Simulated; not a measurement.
ThS, DFT, PBEsol, all-electron LAPW, scalar-relativistic, run on 1 thread of Intel(R) Xeon(R) Platinum 8259CL CPU @ 2.50GHz (Skylake/Cascade Lake) on a shared host.

The cell is COD entry 9008744, as deposited and not checked against the literature; nothing was relaxed.

Command: `dft run input.yaml --threads 1 --pin off --max-ram 2048MiB --backend cpu --events-out ev --progress --plain --runs-dir out`

```yaml
crystal:
  lattice:
    - [0.0, 2.841, 2.841]
    - [2.841, 0.0, 2.841]
    - [2.841, 2.841, 0.0]
  atoms:
    - { symbol: Th, position: [0.0, 0.0, 0.0] }
    - { symbol: S, position: [0.5, 0.5, 0.5] }
kpoints:
  mp_grid: { grid: [7, 7, 7] }
  band_path:
    path:
      - [0.0, 0.0, 0.0]
      - [0.5, 0.0, 0.5]
      - [0.625, 0.25, 0.625]
      - [0.375, 0.375, 0.75]
      - [0.0, 0.0, 0.0]
      - [0.5, 0.5, 0.5]
      - [0.5, 0.25, 0.75]
      - [0.5, 0.0, 0.5]
    npoints: 5
scf:
  occupations: { method: fermi_dirac, width: 0.03 }
hamiltonian:
  xc: pbesol
  pseudopotentials: { kind: all_electron, lapw: { basis_error: 0.001 } }
output:
  forces: true
  stress: true
  eigenvalues: true
```

Problem. How large is the problem that the program sets up?

Solution. 20 irreducible k-points, 259 plane waves at Γ, 27 bands.

Problem. About how long does it take, and how much memory does it use?

Solution. 8.2 s of wall time for 7 SCF iterations, with a peak of 0.3 GiB. Times on shared machines scatter by tens of per cent.

Problem. And the same cell and mesh by PAW (frozen-core files), asked for forces, stress, eigenvalues, efg, write_density, write_potential, elf and the same band path, on the same hardware?

Solution. 5.4 s, peak memory 0.46 GiB.
